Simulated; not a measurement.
# NbRu (P4/mmm): further runs, part 2 of 2

The steps go on from the part before.

## Step 3: Phonons, PBEsol

Contents of input.yaml:

```yaml
crystal:
  lattice:
    - [3.0, 0.0, 0.0]
    - [0.0, 3.0, 0.0]
    - [0.0, 0.0, 3.38]
  atoms:
    - { symbol: Ru, position: [0.5, 0.5, 0.5] }
    - { symbol: Nb, position: [0.0, 0.0, 0.0] }
hamiltonian:
  xc: pbesol
  pseudopotentials: { kind: paw }
kpoints:
  mp_grid: { grid: [8, 8, 8] }
scf:
  occupations: { method: fermi_dirac, width: 0.05 }
phonons:
  method: dfpt
  qmesh: [2, 2, 2]
  temperatures: { t_max: 1000, t_step: 100 }
  qpath:
    path:
      - [[0.0, 0.0, 0.0], [0.0, 0.5, 0.0], [0.5, 0.5, 0.0], [0.0, 0.0, 0.0], [0.0, 0.0, 0.5], [0.0, 0.5, 0.5], [0.5, 0.5, 0.5], [0.0, 0.0, 0.5]]
      - [[0.0, 0.5, 0.0], [0.0, 0.5, 0.5]]
      - [[0.5, 0.5, 0.0], [0.5, 0.5, 0.5]]
    npoints: 8
```

Potentials or basis: built-in PAW.

The run is started by

```
dft run input.yaml --threads 2 --pin off --max-ram 5632MiB --backend cpu --events-out ev --progress --plain --runs-dir out
```

The program printed:

```text
Warning: RAYON_NUM_THREADS=2 ignored (pool sized by the plan → 2); use --threads N
Engine: dft, x86_64-unknown-linux-gnu
Pseudopotentials: kind: paw
Pseudopotential: Ru, paw, valence charge 16, recommended cutoff 420 eV (normal), Ru.paw
Pseudopotential: Nb, paw, valence charge 13, recommended cutoff 420 eV (normal), Nb.paw
Functional definition: PBEsol
  exchange = pbesol_x
  correlation = pbesol_c
Crystal: 2 atoms, lattice volume = 30.420 Å³
Basis set: ecut = 420 eV, 595 PW (Γ), exchange–correlation on 48×48×48 points (8 copies of the dense FFT grid, shifted against one another)
Bands: 19, of which v1, the nominal top of the filled ones, is band 15 counted from 1 (14 counted from 0)
Symmetry: 16 space group operations
k-points: 75 of 512
Non-local potential: Ru, projectors of the file, l = 0: 3, l = 1: 2, l = 2: 2, l = 3: 1
Non-local potential: Nb, projectors of the file, l = 0: 3, l = 1: 2, l = 2: 2, l = 3: 1
PAW form: soft (Blöchl's): semilocal exchange-correlation on the pseudo side does not see the compensation charge
PAW frozen core: Ru, regenerated for the run's functional, and the local potential with it (the file was generated under x = pbe(κ = 0.804, μ = 0.2195149727645171), c = pbe(β = 0.06672455060314922))
PAW frozen core: Nb, regenerated for the run's functional, and the local potential with it (the file was generated under x = pbe(κ = 0.804, μ = 0.2195149727645171), c = pbe(β = 0.06672455060314922))
PAW one-centre angular grid: Ru, 590 points (default); XC on 64 Gauss nodes
PAW one-centre angular grid: Nb, 590 points (default); XC on 64 Gauss nodes
Initial density: superposition of atomic densities (neutral atoms: chi_scale 0, normalization atom), corrected by the library's trained network
Initial wavefunctions: pseudopotential atomic-orbital guess
Functional: x = pbesol(κ = 0.804, μ = 0.12345679012345678), c = pbesol(β = 0.046)
SCF iter   1: F=—  HF=-10312.312182 eV  |F-HF|=—  |Δ(HF+E_count)|=         —  Δρ=6.57e-3  dr2=9.34e-3  ethr=1.77e-3  ⟨swp⟩=5.0  Hψ=5965  notcnv=0
preconditioner: auto → none  [metal: Δε(μ)=0.027 eV  Ē_g=5.324 eV  σ=0.050 eV  W_gap=0.13  n_scr=6 (ndim 8)  ℏωp=24.3 eV  f_vac=0.000  D(μ)=2.74/eV (n_scr^D=28)  sad-step TF]
[... 32 lines left out ...]
  E_kinetic    = 912.829582
  E_local      = -2007.554252  (includes V_loc(G=0)·N_el)
  E_nonlocal   = 465.935930
  E_hartree    = 648.822708
  E_xc         = -365.381864
  E_vxc        = -453.042291  (∫ρ·V_xc dr)
  E_paw        = -6417.481239  (= ΣΔE_a)
  E_vpaw       = -331.939575  (= ΣTr[D̂ρ^β])
  E_aug_tail   = -0.000187  (compensation charges beyond the density's cutoff)
  E_ewald      = -3549.901119
  E_core_change = 0.442005  (= ΣΔE_core)
  E_smearing   = -0.021691  (= −TS)
  E_closure    = 0.000000  (closes the sum)
  Σ components = -10312.310127   (vs F -10312.310127, Δ=0.00e0)
--- Band table (eV; the first three rows and the last of 75) ---
  k-point 0: bands = ["-51.2207", "-33.6063", "-21.2806", "-21.1765", "-21.1765", "-9.6038", "-9.4080", "-9.4080", "14.0273", "15.6075", "15.8733", "19.1875", "19.1875", "20.2117", "21.8029", "23.2860", "25.4104", "25.6189", "25.6189"]
  k-point 1: bands = ["-51.2201", "-33.6057", "-21.2840", "-21.1750", "-21.1750", "-9.6431", "-9.4100", "-9.4100", "14.3259", "15.8287", "16.0191", "19.2495", "19.2495", "20.2947", "21.4562", "23.2337", "24.9621", "24.9621", "25.2408"]
  k-point 2: bands = ["-51.2189", "-33.6041", "-21.2923", "-21.1715", "-21.1715", "-9.7370", "-9.4147", "-9.4147", "15.1511", "16.4032", "16.4439", "19.4397", "19.4397", "20.5170", "20.5871", "22.9682", "23.7237", "23.7237", "24.8168"]
  k-point 74: bands = ["-51.1872", "-33.4696", "-21.3413", "-21.3413", "-21.2847", "-9.9806", "-9.9806", "-9.7268", "17.8761", "18.2370", "18.3966", "18.3966", "18.9998", "18.9998", "21.2780", "22.1246", "24.7811", "26.0474", "29.5241"]
--- Phonons (Γ-DFPT): 4 representative perturbations + reference (Σ response iterations 12) ---
  ASR residual: 9.037e-4 → 0.000e0 eV/Å²; symmetrization residual: 7.814e-6 eV/Å²
  ASR residual per site (eV/Å²): 9.04e-4 5.77e-4
  Γ frequencies (cm⁻¹): 0.00 0.00 0.00 146.56 166.13 166.13
--- Phonons (arbitrary-q DFPT): 6 irreducible q on the 2×2×2 mesh ---
  q = [0.0000, 0.0000, 0.0000] (star 1, of the zone-centre solve; hermiticity 3.18e-6, symmetrization 1.91e-13): -0.00 -0.00 0.00 146.56 166.13 166.13
  q = [0.0000, 0.0000, -0.5000] (star 1, 4 solved perturbations in 400 linear systems a pass and spin channel, the states on 125 of 512 k-point pairs; hermiticity 2.57e-7, symmetrization 1.04e-7): -66.38 60.58 60.58 130.86 130.86 214.83
  q = [0.0000, -0.5000, 0.0000] (star 2, 6 solved perturbations on 125 of 512 k-point pairs; hermiticity 1.87e-12, symmetrization 9.39e-13): 107.87 138.02 145.82 146.83 183.30 248.66
  q = [0.0000, -0.5000, -0.5000] (star 2, 6 solved perturbations on 125 of 512 k-point pairs; hermiticity 2.54e-6, symmetrization 1.13e-14): -144.23 85.32 100.44 137.97 213.18 251.57
  q = [-0.5000, -0.5000, 0.0000] (star 1, 4 solved perturbations in 400 linear systems a pass and spin channel, the states on 125 of 512 k-point pairs; hermiticity 2.04e-6, symmetrization 2.07e-14): 117.51 139.36 175.22 175.22 250.70 250.70
  q = [-0.5000, -0.5000, -0.5000] (star 1, 4 solved perturbations in 400 linear systems a pass and spin channel, the states on 125 of 512 k-point pairs; hermiticity 8.78e-9, symmetrization 4.39e-9): 123.71 145.69 190.29 190.29 227.86 227.86
  sum rule: each row above includes the acoustic sum rule's correction from the zone centre's row sums; it moved no ω² by more than (1.56 cm⁻¹)²
  mesh force constants: q→R imaginary residual 3.73e-17; ASR residual 9.037e-4 → 0.000e0 eV/Å²; symmetrization residual 3.553e-15 eV/Å²
  interpolated dispersion: 75 rows × 6 modes
  density of states and harmonic sums: on the 20×20×18 q-mesh, interpolated from the force constants of a 2×2×2 supercell (no non-analytic term)
  largest difference from the sums on the solved wave vectors: F 5.61e-2 eV, S 8.01e-5 and C_V 2.42e-5 eV/K
  zero-point energy: 0.053840 eV/cell   skipped modes (ω ≤ 0): 303, of them read as no rigid motion or as one in doubt: 300 (4.707e-1 modes/cell left out, lowest -144.23 cm⁻¹)   left out of the sums: 7.85e-2 of the cell's modes: C_V's classical limit lies that fraction below 3 k_B per atom; for a crystal, a wire or a layer, F and S can be off by more, and a phonons.interpolated_qmesh denser along its periods is the remedy for the sampling
```

phbands.tsv:

```text
# q_distance	omega_0_inv_cm	omega_1_inv_cm	omega_2_inv_cm	omega_3_inv_cm	omega_4_inv_cm	omega_5_inv_cm	omega_0_thz	omega_1_thz	omega_2_thz	omega_3_thz	omega_4_thz	omega_5_thz
# format = dft-phbands/1
[... 77 lines left out ...]
9.706742	122.820956	144.778296	187.567321	187.567321	231.825995	231.825995	3.682080	4.340344	5.623127	5.623127	6.949968	6.949968
9.822925	123.478411	145.452248	189.546986	189.546986	228.930681	228.930681	3.701790	4.360549	5.682476	5.682476	6.863169	6.863169
9.939108	123.708450	145.688168	190.290496	190.290496	227.860813	227.860813	3.708686	4.367621	5.704766	5.704766	6.831095	6.831095
```

phdos.tsv:

```text
# omega_inv_cm	omega_thz	g_bin_mean(omega)[modes/inv_cm]
# format = dft-phdos/2
# interpolated_qmesh = 20 20 18
# force_constants_supercell = 2 2 2
# lo_to_splitting: not included (the non-analytic LO-TO correction is not applied to the interpolated dynamical matrix; polar crystals: no LO-TO splitting at GAMMA, and LO and other optical branches, acoustic branches and sound speeds, and with them the density of states and the thermodynamics, can be off between the wave vectors that the force constants were sampled on, most near GAMMA; a larger extent of the force constants narrows that region and is not shown to mend the acoustic slopes)
# g_bin_mean(omega): the modes in a bin one row spacing wide, centred on omega, divided by that spacing. A flat band (one whose frequency is the same at every q-point) is counted whole in the row whose bin holds it (on the edge of two bins, in the lower row). The modes of the run's own cell are the sum of g_bin_mean times the row spacing in inv_cm (a plain sum, not the trapezoid rule); for a one-atom cell on a GAMMA-only q-mesh every row is zero, so that sum is 0, not 3
-144.232877	-4.323993	7.014147e-6
-143.437930	-4.300161	1.526750e-4
-142.642983	-4.276329	4.512957e-4
-141.848036	-4.252497	8.547244e-4
-141.053090	-4.228665	1.258709e-3
-140.258143	-4.204833	1.589108e-3
[... 493 lines left out ...]
252.445551	7.568127	4.460822e-3
253.240498	7.591959	3.324508e-4
```

Run time: 1.8 min. Hardware: 2 threads of AMD EPYC 7R43 (Zen 3), shared host; peak memory 0.64 GiB.

Results:

- Free energy: -10312.3101 eV
- Band gap on the k mesh: none (metal or under the smearing width)
- Highest phonon frequency: 252 cm⁻¹
- Most unstable mode: 144i cm⁻¹

Phonon frequencies in cm⁻¹ (negative: imaginary):
| q point | frequencies |
| --- | --- |
| (0.000, 0.000, 0.000) | 0 0 0 147 166 166 |
| (0.000, 0.000, -0.500) | -66 61 61 131 131 215 |
| (0.000, -0.500, 0.000) | 108 138 146 147 183 249 |
| (0.000, -0.500, -0.500) | -144 85 100 138 213 252 |
| (-0.500, -0.500, 0.000) | 118 139 175 175 251 251 |
| (-0.500, -0.500, -0.500) | 124 146 190 190 228 228 |

Caveat: some modes are imaginary; the q mesh is small, so phonon branches between its points and thermal values are rough; the PAW data sets come from PBE, with cores solved anew for the run's functional, which leaves a small shift of forces and pressure.

## Step 4: Elastic constants, PBEsol

Contents of input.yaml:

```yaml
crystal:
  lattice:
    - [3.0, 0.0, 0.0]
    - [0.0, 3.0, 0.0]
    - [0.0, 0.0, 3.38]
  atoms:
    - { symbol: Ru, position: [0.5, 0.5, 0.5] }
    - { symbol: Nb, position: [0.0, 0.0, 0.0] }
hamiltonian:
  xc: pbesol
  pseudopotentials: { kind: paw }
kpoints:
  mp_grid: { grid: [8, 8, 8] }
scf:
  occupations: { method: fermi_dirac, width: 0.05 }
output:
  forces: true
  stress: true
elastic:
  mode: clamped_ion
  stencil: two_point
```

Potentials or basis: built-in PAW.

The run is started by

```
dft run input.yaml --threads 2 --pin off --max-ram 5632MiB --backend cpu --events-out ev --progress --plain --runs-dir out
```

The program printed:

```text
Warning: RAYON_NUM_THREADS=2 ignored (pool sized by the plan → 2); use --threads N
Engine: dft, x86_64-unknown-linux-gnu
Pseudopotentials: kind: paw
Pseudopotential: Ru, paw, valence charge 16, recommended cutoff 420 eV (normal), Ru.paw
Pseudopotential: Nb, paw, valence charge 13, recommended cutoff 420 eV (normal), Nb.paw
Functional definition: PBEsol
  exchange = pbesol_x
  correlation = pbesol_c
Crystal: 2 atoms, lattice volume = 30.420 Å³
Basis set: ecut = 420 eV, 595 PW (Γ), exchange–correlation on 48×48×48 points (8 copies of the dense FFT grid, shifted against one another)
Bands: 19, of which v1, the nominal top of the filled ones, is band 15 counted from 1 (14 counted from 0)
Symmetry: 16 space group operations
Space group: P4/mmm (ITA 123), of the structure as read, at distance tolerance 3.1e-5 Å
k-points: 75 of 512
Non-local potential: Ru, projectors of the file, l = 0: 3, l = 1: 2, l = 2: 2, l = 3: 1
Non-local potential: Nb, projectors of the file, l = 0: 3, l = 1: 2, l = 2: 2, l = 3: 1
PAW form: soft (Blöchl's): semilocal exchange-correlation on the pseudo side does not see the compensation charge
PAW frozen core: Ru, regenerated for the run's functional, and the local potential with it (the file was generated under x = pbe(κ = 0.804, μ = 0.2195149727645171), c = pbe(β = 0.06672455060314922))
PAW frozen core: Nb, regenerated for the run's functional, and the local potential with it (the file was generated under x = pbe(κ = 0.804, μ = 0.2195149727645171), c = pbe(β = 0.06672455060314922))
PAW one-centre angular grid: Ru, 590 points (default); XC on 64 Gauss nodes
PAW one-centre angular grid: Nb, 590 points (default); XC on 64 Gauss nodes
Initial density: superposition of atomic densities (neutral atoms: chi_scale 0, normalization atom), corrected by the library's trained network
Initial wavefunctions: pseudopotential atomic-orbital guess
Functional: x = pbesol(κ = 0.804, μ = 0.12345679012345678), c = pbesol(β = 0.046)
SCF iter   1: F=—  HF=-10312.312172 eV  |F-HF|=—  |Δ(HF+E_count)|=         —  Δρ=6.57e-3  dr2=9.34e-3  ethr=1.77e-3  ⟨swp⟩=5.0  Hψ=5965  notcnv=0
preconditioner: auto → none  [metal: Δε(μ)=0.027 eV  Ē_g=5.324 eV  σ=0.050 eV  W_gap=0.13  n_scr=6 (ndim 8)  ℏωp=24.3 eV  f_vac=0.000  D(μ)=2.74/eV (n_scr^D=28)  sad-step TF]
SCF iter   2: F=—  HF=-10312.310819 eV  |F-HF|=—  |Δ(HF+E_count)|=   1.35e-3  Δρ=3.18e-3  dr2=2.15e-3  ethr=3.22e-5  ⟨swp⟩=2.1  Hψ=2906  notcnv=0
SCF iter   3: F=—  HF=-10312.310118 eV  |F-HF|=—  |Δ(HF+E_count)|=   7.01e-4  Δρ=3.97e-4  dr2=4.41e-5  ethr=7.40e-6  ⟨swp⟩=2.4  Hψ=2279  notcnv=0
[... 124 lines left out ...]
  k-point 1: bands = ["-51.2201", "-33.6057", "-21.2840", "-21.1750", "-21.1750", "-9.6431", "-9.4100", "-9.4100", "14.3259", "15.8287", "16.0191", "19.2495", "19.2495", "20.2947", "21.4562", "23.2337", "24.9621", "24.9621", "25.2408"]
  k-point 2: bands = ["-51.2189", "-33.6041", "-21.2923", "-21.1715", "-21.1715", "-9.7370", "-9.4147", "-9.4147", "15.1511", "16.4032", "16.4439", "19.4397", "19.4397", "20.5170", "20.5871", "22.9682", "23.7237", "23.7237", "24.8168"]
  k-point 74: bands = ["-51.1872", "-33.4696", "-21.3413", "-21.3413", "-21.2847", "-9.9806", "-9.9806", "-9.7268", "17.8761", "18.2370", "18.3966", "18.3966", "18.9998", "18.9998", "21.2780", "22.1246", "24.7811", "26.0474", "29.5241"]
--- Elastic constants: 4 strain directions × 2 members + reference (group order 16) ---
  dense FFT box of the reference and of every strained cell: 24×24×24
  strains applied: 11, 33, 23, 12; error gains: componentwise 1.00 (the most a stress slope's error grows in a printed constant), spectral 1.41 (1 for all six strains in a standard setting)
  C = ∂σ_k/∂η_j (tension-positive GPa; Voigt order 11 22 33 23 13 12):
       365.630    258.452    199.522      0.000      0.000     -0.000
       258.452    365.630    199.522      0.000      0.000     -0.000
       198.852    198.852    415.255      0.000      0.000     -0.000
         0.000      0.000      0.000     51.527      0.000      0.000
         0.000      0.000      0.000      0.000     51.527      0.000
        -0.000     -0.000      0.000      0.000      0.000     69.912
  reference stress σ⁰ (GPa):     -4.502     -4.502     -3.805     -0.000     -0.000     -0.000
  C* (energy form; C + prestress term) asymmetry max|C*_kj − C*_jk| = 2.700e-2 GPa — a small one proves nothing (zero by symmetry where the batch's group is 432, −43m or m−3m); a large one is finite-difference/SCF noise where every solve meets its electron count
  moduli (Voigt/Reuss/Hill, GPa): K = 273.35/273.32/273.34   G = 67.24/61.80/64.52   E = 179.44   ν = 0.391
  mechanically stable: yes (min eigenvalue of sym C = 51.53 GPa)
  strain η (Voigt 11):  stress-route row diagonal C_11 = 365.63 GPa, energy-path curvature d²(F+E_count+ΔE)/dδ²/Ω₀ = 365.52 GPa
         δ    σ_11 (GPa)             F (eV)   n_scf  n_hpsi   n_pw
    -2.000e-3      -5.2391      -10312.3082766       8   42038    610
     2.000e-3      -3.7766      -10312.3116969       5   32428    610
  strain η (Voigt 33):  stress-route row diagonal C_33 = 415.26 GPa, energy-path curvature d²(F+E_count+ΔE)/dδ²/Ω₀ = 415.30 GPa
         δ    σ_33 (GPa)             F (eV)   n_scf  n_hpsi   n_pw
    -2.000e-3      -4.6398      -10312.3085240       8   25041    610
     2.000e-3      -2.9787      -10312.3114129       6   20280    610
  strain η (Voigt 23):  stress-route row diagonal C_44 = 51.53 GPa, energy-path curvature d²(F+E_count+ΔE)/dδ²/Ω₀ = 53.56 GPa
         δ    σ_23 (GPa)             F (eV)   n_scf  n_hpsi   n_pw
    -2.000e-3      -0.1031      -10312.3101057       7   51486    610
     2.000e-3       0.1031      -10312.3101057       5   42305    610
  strain η (Voigt 12):  stress-route row diagonal C_66 = 69.91 GPa, energy-path curvature d²(F+E_count+ΔE)/dδ²/Ω₀ = 72.18 GPa
         δ    σ_12 (GPa)             F (eV)   n_scf  n_hpsi   n_pw
    -2.000e-3      -0.1398      -10312.3100995       6   31381    610
     2.000e-3       0.1398      -10312.3100995       5   26504    610
```

Run time: 22 s. Hardware: 2 threads of AMD EPYC 7R43 (Zen 3), shared host; peak memory 0.43 GiB.

Results:

* Free energy: -10312.3101 eV
* Pressure: 4.3 GPa
* Band gap on the k mesh: none (metal or under the smearing width)
* Voigt bulk modulus: 273 GPa

Stress tensor (GPa, compression positive):
```
4.50 0.00 0.00
0.00 4.50 0.00
0.00 0.00 3.80
```

Levels at points of the mesh, in eV from the Fermi level:
```
              k point  band 12  band 13  band 14  band 15  band 16  band 17
   (0.00, 0.00, 0.00)    -2.39    -2.39    -1.37     0.22     1.71     3.83
  (0.00, 0.00, -0.50)    -2.69    -1.67    -1.67    -0.67     0.16     0.60
  (0.00, -0.50, 0.00)    -2.54    -2.17    -1.87    -1.14    -0.95     0.23
 (0.00, -0.50, -0.50)    -3.43    -0.92     0.74     0.76     1.11     1.29
 (-0.50, -0.50, 0.00)    -4.70     0.51     1.29     2.10     2.10     2.86
(-0.50, -0.50, -0.50)    -3.18    -2.58    -2.58    -0.30     0.54     3.20
```

Elastic tensor in Voigt notation (GPa, ions clamped, in the Cartesian axes of the cell as first typed):
```
366 258 200   0   0   0
258 366 200   0   0   0
199 199 415   0   0   0
  0   0   0  52   0   0
  0   0   0   0  52   0
  0   0   0   0   0  70
```

Caveat: the cell is more than 3 GPa from zero pressure, which shifts response properties; elastic constants of metals need much finer meshes, so these are rough; the PAW data sets come from PBE, with cores solved anew for the run's functional, which leaves a small shift of forces and pressure.

## Step 5: Summary

```csv
task,spin,k mesh,points for each segment of the path,q mesh,atoms under strain,gap on the mesh (eV),pressure (GPa)
band structure,"SOC, no magnetisation",9 × 9 × 8,14,-,-,none,4.7
phonons,off,8 × 8 × 8,8,2 × 2 × 2,-,none,-
elastic constants,off,8 × 8 × 8,-,-,clamped,none,4.3
```

Alike in all rows: level PBEsol; potentials or basis built-in PAW; cell as given; cutoff (eV) 420; smearing fermi-dirac 0.05 eV.

Caveats: the PAW data sets come from PBE, with cores solved anew for the run's functional, which leaves a small shift of forces and pressure; some modes are imaginary (some runs); the cell is more than 3 GPa from zero pressure, which shifts response properties (some runs); elastic constants of metals need much finer meshes, so these are rough (some runs).

Absolute energies hang on the potentials; compare differences alone.
